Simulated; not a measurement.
Below is a relaxed structure of SnS. It was relaxed at this level from a measured cell (COD).

Method: DFT PBE, scalar-relativistic, plane waves, PAW. Cutoff 420 eV, Γ-centred mesh, Gaussian smearing, no spin polarisation.

```xyz
4
Lattice="2.0587 -5.9167 0.0000 2.0587 5.9167 0.0000 0.0000 0.0000 4.1193" Properties=species:S:1:pos:R:3 pbc="T T T"
Sn    2.0587    1.5200    1.0298
Sn    2.0587   -1.5200    3.0895
S     2.0587    4.1194    1.0298
S     2.0587   -4.1194    3.0895
```

The zero of energy is the elements' standard structures at the same level; no fitted shifts are applied. The references include grey tin.

Problem. Find its symmetry and describe it.

Solution. Cmcm (No. 63). Conventional cell: a = 4.117 Å, b = 11.833 Å, c = 4.119 Å. Sn is surrounded by 1 S at 2.60 Å and 4 S at 2.93 Å; S has 1 Sn at 2.60 Å and 4 Sn at 2.93 Å.

Problem. How far does it lie from the elements in energy?

Solution. −0.441 eV/atom.

Problem. Is it a metal?

Solution. No, the gap on the 10×10×10 mesh is 0.39 eV.

The last run used a 10×10×10 mesh for its 4-atom cell and Gaussian smearing of 0.02 eV. Weakly bound directions are ill-defined at this level, which has no dispersion term. Kohn–Sham gaps at this level usually fall short of measured ones. The reference form of S is held partly by dispersion forces, which this level lacks. Small gaps are read on the mesh alone, and bands can cross between its points. Symmetry constrained the relaxation, so the result can be a saddle point. Another cell of SnS relaxed alike, in Pnma (a cell as deposited in COD), lies 17 meV/atom lower, so this cell isn't the stable form at this level.

Wall times, where recorded: PBE single point (4 atoms), 3.5 s; PBE cell relaxation (4 runs, 4 to 8 atoms), 18 s to 6.5 min each. They ran on one thread of Arm Neoverse V1. Launch command: `dft run input.yaml --threads 1 --pin off --max-ram 2560MiB --backend cpu --events-out ev --progress --plain --runs-dir out`. The times give a sense of scale, and aren't a controlled comparison. The hosts were shared, and the program was a development build.
